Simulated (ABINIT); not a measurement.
The system is SnS.

```xyz
4
Lattice="2.0740 -5.7400 0.0000 2.0740 5.7400 0.0000 0.0000 0.0000 4.1770" Properties=species:S:1:pos:R:3 pbc="T T T"
Sn    2.0740    4.3624    3.1327
Sn    2.0740   -4.3624    1.0442
S     2.0740    1.7335    3.1327
S     2.0740   -1.7335    1.0442
```

Measurements of this composition are mostly on another form, of space group No. 62.

Base run:

| Quantity | Value |
| --- | --- |
| Program | ABINIT 10.8.3 (patched build) |
| Functional | BLYP |
| Potentials or basis | JTH PAW PBE v2.0 |
| Cutoff | 707 eV |
| k mesh | 7 × 7 × 7 |
| Occupations | fermi-dirac, width 0.05 eV |
| Spin | no spin polarisation |

Its results: band gap on the k mesh 0.97 eV, indirect (least direct gap 1.13 eV); pressure 2.6 GPa; largest force 0.346 eV/Å.

Question: After a change of settings the same cell gave: band gap on the k mesh 0.81 eV, indirect (least direct gap 0.94 eV); pressure -4.1 GPa; largest force 0.508 eV/Å. Which change was it?
A. functional from BLYP to AM05
B. functional from BLYP to PBE
C. functional from BLYP to RPBE
D. functional from BLYP to revPBE

Answer: A.

AM05 binds more tightly than BLYP, so the same cell stands under less pressure.

Caveats: the PAW data sets were made with another functional, which shifts forces and pressure a little; spin-orbit coupling is left out, which moves the levels of the heavy elements; an odd mesh through Γ misses points on the zone boundary, where band edges often lie; the cell was measured hot, at 905 K.

Time and hardware: 7 timed runs behind this (inputs of 4 atoms) took 4.8 to 5.3 min of wall time each (median 5 min), on one thread of Arm Neoverse V1. Of these: PBE single point, 5 min; BLYP single point, 5 min; AM05 single point, 5.1 min; RPBE single point, 5.3 min; revPBE single point, 5.3 min. Launch command: `abinit run.abi > log 2>&1`. This isn't a like-for-like benchmark. The hosts were shared with other jobs.
